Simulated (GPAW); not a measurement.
**HCl in GPAW: convergence with convergence criteria**

The system is HCl.

```
Cl H
1.0
    -2.12537    2.87418    2.17190
     2.12537   -2.87418    2.17190
     2.12537    2.87418   -2.17190
Cl H
1 1
Direct
  0.98148 0.98148 0.00000
  0.68652 0.68652 0.00000
```

The cell comes from a database or a generator and needn't be the stable form of this composition.

```yaml
Program: GPAW 26.7.0
Task: convergence study
Functional: PBE
Potentials_or_basis: GPAW PAW data sets (gpaw-data 1.2.1)
Cutoff: 600 eV
Basis: pw
k_mesh: 7 × 7 × 7
Occupations: fermi-dirac, width 0.05 eV
Spin: no spin polarisation
```

These are the settings of the first run; the series varies convergence criteria, with any setting tied to it.

Hardware: 1 thread of Arm Neoverse V1 (shared host).

```tsv
convergence criteria	energy less the tightest run, at zero smearing (meV/atom)	largest force (eV/Å)	SCF cycles	CPU time (s)	peak memory (GiB)
density=0.001 energy=0.01 eigenstates=0.0001	0.00	0.320	8	19	0.17
default	0.00	0.317	9	23	0.17
density=1e-05 energy=1e-05	0.00	0.317	10	24	0.17
density=1e-05 forces=0.0001	0.00	0.317	11	25	0.17
density=1e-06 energy=1e-06 eigenstates=1e-10	0.00	0.317	11	28	0.17
```

Against the tightest run, the energy stays within 1 meV/atom from density=0.001 energy=0.01 eigenstates=0.0001 on; the largest force stays within 0.005 eV/Å from density=0.001 energy=0.01 eigenstates=0.0001 on. The tightest run that finished is the yardstick and may itself not be fully converged.
